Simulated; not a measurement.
# Al3Au (P1): convergence with k mesh

Aim: find how far k mesh must go before the results for Al3Au settle, at r2SCAN. This setting moves, with any that are tied to it; all else stays.

All numbers are computed with an electronic-structure code; they aren't measurements. Logs are shortened: lines on timing, memory, paths and dates and some standing lists are left out, and cuts for length are marked.

## (1) The cell of the first run

The typed cell holds 4 atoms: a = 4.966 Å, b = 4.966 Å, c = 4.966 Å, α = 131.86°, β = 131.86°, γ = 70.45°.

The cell comes from a database or a generator and needn't be the stable form of this composition.

The cell isn't the ideal one: atoms moved at random, drawn with an rms of 0.05 Å.

## (2) With k mesh 2 × 2 × 3

The input, input.yaml:

```yaml
crystal:
  lattice:
    - [-2.025333, 2.025333, 4.0566]
    - [2.025333, -2.025333, 4.0566]
    - [2.025333, 2.025333, -4.0566]
  atoms:
    - { symbol: Au, position: [0.007078, -0.004826, 0.002141] }
    - { symbol: Al, position: [0.508998, 0.507599, -0.000251] }
    - { symbol: Al, position: [0.252612, 0.759888, 0.494387] }
    - { symbol: Al, position: [0.738292, 0.241932, 0.48663] }
hamiltonian:
  xc: r2scan
  pseudopotentials: { kind: paw, level: accurate }
kpoints:
  mp_grid: { grid: [2, 2, 3] }
scf:
  occupations: { method: cold, width: 0.1 }
output:
  forces: true
  stress: true
  eigenvalues: true
```

Potentials or basis: built-in PAW earlier set.

Launch:

```
$ dft run input.yaml --threads 2 --pin off --max-ram 5632MiB --backend cpu --events-out ev --progress --plain --runs-dir out
```

Log:

```text
Warning: RAYON_NUM_THREADS=2 ignored (pool sized by the plan → 2); use --threads N
Au: no accurate dataset and no `high` cutoffs over those recommended for this run, though `hamiltonian.pseudopotentials.level` is `accurate`: for each of these the run reads a file's first dataset; to run at a higher cutoff, type a higher `basis.ecutwfc`
Engine: dft, aarch64-unknown-linux-gnu
Pseudopotentials: kind: paw, level: accurate
Pseudopotential: Au, paw, valence charge 19, recommended cutoff 930 eV (meta_gga), Au.paw
Pseudopotential: Al, paw, valence charge 11, recommended cutoff 1050 eV (high), Al.paw
Functional definition: r2SCAN
  parameter k0 = 0.174
  parameter k1 = 0.065
  parameter a1 = 4.9479
  exchange = r2scan_x(k0 = k0, k1 = k1, a1 = a1)
  correlation = r2scan_c
Crystal: 4 atoms, lattice volume = 66.560 Å³
Basis set: ecut = 1050 eV, 5053 PW (Γ), exchange–correlation on 216×216×216 points (64 copies of the dense FFT grid, shifted against one another)
Bands: 32, of which v1, the nominal top of the filled ones, is band 26 counted from 1 (25 counted from 0)
Symmetry: 1 space group operations
Space group: P1 (ITA 1), of the structure as read, at distance tolerance 4.1e-5 Å
k-points: 8 of 12 (time reversal used)
Non-local potential: Au, projectors of the file, l = 0: 3, l = 1: 3, l = 2: 2, l = 3: 2
Non-local potential: Al, projectors of the file, l = 0: 2, l = 1: 2, l = 2: 1
PAW form: soft (Blöchl's): semilocal exchange-correlation on the pseudo side does not see the compensation charge
PAW frozen core: Au, regenerated for the run's functional (the file was generated under x = pbe(κ = 0.804, μ = 0.2195149727645171), c = pbe(β = 0.06672455060314922))
[... 27 lines left out ...]
Fermi energy:    13.307645 eV
Step filling:    the computed levels leave a gap of 0.2087 eV = 2.1 smearing widths at the electron count; against every level under it full and every level over it empty, smearing changes F+E_penalty+E_count by +4.256 meV and its σ→0 estimate by +2.210 meV
--- Per-component energies (eV) ---
  E_band       = -1850.421995
  E_kinetic    = 1640.820658
  E_local      = -10368.834763  (includes V_loc(G=0)·N_el)
  E_nonlocal   = 2170.620559
  E_hartree    = 2905.492284
  E_xc         = -507.019988
  E_vxc        = -716.603883  (∫ρ·V_xc dr)
  E_paw        = -10636.648375  (= ΣΔE_a)
  E_vpaw       = -442.311899  (= ΣTr[D̂ρ^β])
  E_aug_tail   = -0.000107  (compensation charges beyond the density's cutoff)
  E_vtau       = 54.900342  (kinetic-family band-sum trace: ∫τ·v_τ [+ j·A + Jᵃ·Aᵃ] dr)
  E_ewald      = -5699.829972
  E_core_change = -0.252749  (= ΣΔE_core)
  E_smearing   = 0.006138  (= −TS)
  E_closure    = -0.000000  (closes the sum)
  Σ components = -20495.646315   (vs F -20495.646315, Δ=0.00e0)
--- Forces (eV/Å), atoms counted from 1 ---
  atom   1  Au     0.02699552    -0.02346027     0.11966536
  atom   2  Al    -0.03283778    -0.02467595    -0.32256095
  atom   3  Al    -0.04269341    -0.01303887    -0.00557750
  atom   4  Al     0.04859210     0.06126388     0.20827284
  max |Σ_I F_I| component: 2.00e-4 eV/Å
--- Stress (GPa, compression-positive) ---
       -5.828538       8.179991       7.333046
        8.179991      -7.788311       7.502340
        7.333046       7.502340       7.133803
  P = ⅓ Tr σ = -2.1610 GPa (-21.610 kbar)
--- Band table (eV; the first three rows and the last of 8) ---
  k-point 0: bands = ["-95.7665", "-94.5140", "-94.5107", "-93.8247", "-54.2116", "-54.2033", "-54.1994", "-54.1914", "-54.1770", "-54.1733", "-53.5166", "-53.5015", "-53.4870", "-46.5172", "-46.5016", "-46.4290", "1.2536", "6.8302", "6.9369", "7.0149", "7.1119", "7.6619", "10.3064", "13.1635", "13.2510", "13.6053", "13.8172", "13.8840", "14.0228", "14.2555", "15.8629", "16.8808"]
  k-point 1: bands = ["-95.7664", "-94.5137", "-94.5110", "-93.8247", "-54.2125", "-54.2008", "-54.1995", "-54.1931", "-54.1767", "-54.1736", "-53.5166", "-53.5015", "-53.4870", "-46.5179", "-46.5022", "-46.4297", "3.4189", "6.1133", "6.5808", "6.9247", "7.4153", "7.4952", "9.1989", "10.0919", "10.3147", "11.5696", "11.7552", "13.1990", "14.9371", "19.2853", "20.3982", "20.6737"]
  k-point 2: bands = ["-95.7664", "-94.5137", "-94.5110", "-93.8247", "-54.2076", "-54.2045", "-54.1980", "-54.1958", "-54.1767", "-54.1736", "-53.5165", "-53.5015", "-53.4870", "-46.5172", "-46.5024", "-46.4297", "3.9272", "4.5529", "6.3645", "7.0884", "7.4724", "7.4841", "8.2032", "9.4833", "11.2503", "13.4741", "14.5615", "14.8481", "16.3972", "17.9752", "18.2017", "19.6608"]
  k-point 7: bands = ["-95.7664", "-94.5139", "-94.5108", "-93.8247", "-54.2119", "-54.2013", "-54.1984", "-54.1942", "-54.1769", "-54.1734", "-53.5166", "-53.5015", "-53.4871", "-46.5175", "-46.5019", "-46.4293", "4.0864", "4.2814", "6.5690", "6.9505", "7.4553", "7.5609", "7.7743", "9.4433", "9.5250", "15.4624", "16.0757", "16.1450", "17.6076", "18.2665", "18.5040", "18.7505"]
```

Wall time 13 s (2 threads of Arm Neoverse V2, shared host); peak memory 1 GiB.

What came out:

```
Free energy            : -20495.6463 eV
Pressure               : -2.2 GPa
Largest force          : 0.325 eV/Å
Band gap on the k mesh : none (metal or under the smearing width)
```

## (3) With k mesh 3 × 3 × 4

input.yaml, as its differences from that of step 2:

```diff
@@ -14,3 +14,3 @@
 kpoints:
-  mp_grid: { grid: [2, 2, 3] }
+  mp_grid: { grid: [3, 3, 4] }
 scf:
```

Potentials or basis: built-in PAW earlier set.

Launch:

```
$ dft run input.yaml --threads 2 --pin off --max-ram 5632MiB --backend cpu --events-out ev --progress --plain --runs-dir out
```

Wall time 18 s (2 threads of Arm Neoverse V2, shared host); peak memory 1 GiB.

What came out:

```yaml
Free_energy: -20495.6172 eV
Pressure: -1.9 GPa
Largest_force: 0.300 eV/Å
Band_gap_on_the_k_mesh: none (metal or under the smearing width)
```

## (4) With k mesh 4 × 4 × 4

input.yaml, as its differences from that of step 3:

```diff
@@ -14,3 +14,3 @@
 kpoints:
-  mp_grid: { grid: [3, 3, 4] }
+  mp_grid: { grid: [4, 4, 4] }
 scf:
```

Launch:

```
$ dft run input.yaml --threads 2 --pin off --max-ram 5632MiB --backend cpu --events-out ev --progress --plain --runs-dir out
```

It took 28 s on 2 threads of Arm Neoverse V2, shared host; peak memory 1.1 GiB.

Results:

- Free energy: -20495.2780 eV
- Pressure: -2.9 GPa
- Largest force: 0.276 eV/Å
- Band gap on the k mesh: none (metal or under the smearing width)

## (5) With k mesh 4 × 4 × 5

input.yaml, as its differences from that of step 4:

```diff
@@ -14,3 +14,3 @@
 kpoints:
-  mp_grid: { grid: [4, 4, 4] }
+  mp_grid: { grid: [4, 4, 5] }
 scf:
```

Launch:

```
$ dft run input.yaml --threads 2 --pin off --max-ram 5632MiB --backend cpu --events-out ev --progress --plain --runs-dir out
```

It took 31 s on 2 threads of Arm Neoverse V2, shared host; peak memory 1.1 GiB.

Results:

| Property | Result |
| --- | --- |
| Free energy | -20495.4854 eV |
| Pressure | -2.7 GPa |
| Largest force | 0.303 eV/Å |
| Band gap on the k mesh | none (metal or under the smearing width) |

## (6) With k mesh 5 × 5 × 7

input.yaml, as its differences from that of step 5:

```diff
@@ -14,3 +14,3 @@
 kpoints:
-  mp_grid: { grid: [4, 4, 5] }
+  mp_grid: { grid: [5, 5, 7] }
 scf:
```

Potentials or basis: built-in PAW earlier set.

Launch:

```
$ dft run input.yaml --threads 2 --pin off --max-ram 5632MiB --backend cpu --events-out ev --progress --plain --runs-dir out
```

Run time: 58 s. Hardware: 2 threads of Arm Neoverse V2, shared host; peak memory 1.2 GiB.

The run converged. Its results:

```yaml
Free_energy: -20495.4895 eV
Pressure: -2.3 GPa
Largest_force: 0.298 eV/Å
Band_gap_on_the_k_mesh: none (metal or under the smearing width)
```

## (7) With k mesh 7 × 7 × 8

input.yaml, as its differences from that of step 6:

```diff
@@ -14,3 +14,3 @@
 kpoints:
-  mp_grid: { grid: [5, 5, 7] }
+  mp_grid: { grid: [7, 7, 8] }
 scf:
```

Launch:

```
$ dft run input.yaml --threads 2 --pin off --max-ram 5632MiB --backend cpu --events-out ev --progress --plain --runs-dir out
```

It took 1.9 min on 2 threads of Arm Neoverse V2, shared host; peak memory 1.7 GiB.

The run converged. Its results:

```yaml
Free_energy: -20495.4643 eV
Pressure: -2.4 GPa
Largest_force: 0.293 eV/Å
Band_gap_on_the_k_mesh: none (metal or under the smearing width)
```

## (8) With k mesh 8 × 8 × 10

input.yaml, as its differences from that of step 7:

```diff
@@ -14,3 +14,3 @@
 kpoints:
-  mp_grid: { grid: [7, 7, 8] }
+  mp_grid: { grid: [8, 8, 10] }
 scf:
```

Launch:

```
$ dft run input.yaml --threads 2 --pin off --max-ram 5632MiB --backend cpu --events-out ev --progress --plain --runs-dir out
```

Run time: 3.1 min. Hardware: 2 threads of Arm Neoverse V2, shared host; peak memory 2.3 GiB.

It converged, with:

* Free energy: -20495.4755 eV
* Pressure: -2.4 GPa
* Largest force: 0.296 eV/Å
* Band gap on the k mesh: none (metal or under the smearing width)

## (9) With k mesh 10 × 10 × 13

input.yaml, as its differences from that of step 8:

```diff
@@ -14,3 +14,3 @@
 kpoints:
-  mp_grid: { grid: [8, 8, 10] }
+  mp_grid: { grid: [10, 10, 13] }
 scf:
```

Potentials or basis: built-in PAW earlier set.

Launch:

```
$ dft run input.yaml --threads 2 --pin off --max-ram 5632MiB --backend cpu --events-out ev --progress --plain --runs-dir out
```

Wall time 6 min (2 threads of Arm Neoverse V2, shared host); peak memory 3.8 GiB.

The run converged. Its results:

```yaml
Free_energy: -20495.4702 eV
Pressure: -2.4 GPa
Largest_force: 0.296 eV/Å
Band_gap_on_the_k_mesh: none (metal or under the smearing width)
```

## (10) With k mesh 12 × 12 × 15

input.yaml, as its differences from that of step 9:

```diff
@@ -14,3 +14,3 @@
 kpoints:
-  mp_grid: { grid: [10, 10, 13] }
+  mp_grid: { grid: [12, 12, 15] }
 scf:
```

Launch:

```
$ dft run input.yaml --threads 2 --pin off --max-ram 5632MiB --backend cpu --events-out ev --progress --plain --runs-dir out
```

Run time: 7.6 min. Hardware: 2 threads of Arm Neoverse V2, shared host.

The run was cut off at its time limit.

## (11) Summary

```csv
k mesh,"energy less the tightest run, at zero smearing (meV/atom)",pressure (GPa),largest force (eV/Å),SCF cycles,CPU time (s),peak memory (GiB)
2 × 2 × 3,-44.53,-2.16,0.325,11,26,1
3 × 3 × 4,-36.42,-1.92,0.300,9,36,1
4 × 4 × 4,48.37,-2.93,0.276,10,56,1.1
4 × 4 × 5,-3.54,-2.66,0.303,9,61,1.1
5 × 5 × 7,-4.88,-2.31,0.298,9,120,1.2
7 × 7 × 8,1.43,-2.39,0.293,9,230,1.7
8 × 8 × 10,-1.36,-2.36,0.296,9,370,2.3
10 × 10 × 13,0.00,-2.42,0.296,9,720,3.8
12 × 12 × 15,timed out after 450 s,-,-,-,-,-
```

Against the tightest run, the pressure stays within 0.1 GPa from 7 × 7 × 8 on; the largest force stays within 0.005 eV/Å from 5 × 5 × 7 on. Not settled before the last step: the energy (to 1 meV/atom). Meshes of other sizes hit other points, so gaps and Fermi surfaces needn't settle smoothly. The tightest run that finished is the yardstick and may itself not be fully converged.

Caveats: the PAW data sets come from PBE, with cores solved anew for the run's functional, which leaves a small shift of forces and pressure.
